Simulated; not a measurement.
# Field gradients at the nuclei in SiS₂

The cell is a structure deposited in the COD, ions relaxed with PBE at fixed cell.

```cif
data_SiS2
_symmetry_space_group_name_H-M 'I-42d'
_symmetry_Int_Tables_number 122
_cell_length_a 5.4200
_cell_length_b 5.4200
_cell_length_c 8.7180
_cell_angle_alpha 90.000
_cell_angle_beta 90.000
_cell_angle_gamma 90.000
loop_
_atom_site_label
_atom_site_type_symbol
_atom_site_symmetry_multiplicity
_atom_site_Wyckoff_symbol
_atom_site_fract_x
_atom_site_fract_y
_atom_site_fract_z
Si Si 4 a 0.0000 0.0000 0.0000
S S 8 d 0.2307 0.2500 0.1250
```

One atom of each set is listed; the run and its k-mesh use a cell of 6 atoms with edges of 5.80, 5.80, 5.80 Å.

All values are calculated (DFT, PBE, plane waves and PAW, scalar-relativistic, 420 eV cutoff, Γ-centred 9×9×9 k-points, Fermi–Dirac smearing 0.01 eV), not measured.

C_Q = eQV_zz/h, which is 24.18 MHz for Q = 1 b and V_zz = 10²¹ V/m²; η = (V_xx − V_yy)/V_zz. ν_Q = 3|C_Q|/[2I(2I − 1)].

³³S: I = 3/2, Q = -69.40 mb. Quadrupole moments are those of Pyykkö's year-2017 table.

Q: What field gradients does the calculation give at each kind of site?

A: 

```
site  atoms                 first shell  C_Q (MHz)     η  ν_Q (MHz)
   S      4  2 Si at 2.14 Å, angle 109°       23.3  0.79       11.7
```

Si has no stable isotope with a ground-state quadrupole moment in the table, so these sites are left out.

The relaxation (3 steps) took 66 s of wall time (66 s of CPU time) and 0.48 GiB at its peak, on 1 thread of Arm Neoverse V1 (aarch64; 8 cores open to the job, memory cap 3.0 GiB, no GPU), a shared host with a load of 0.9 a core.
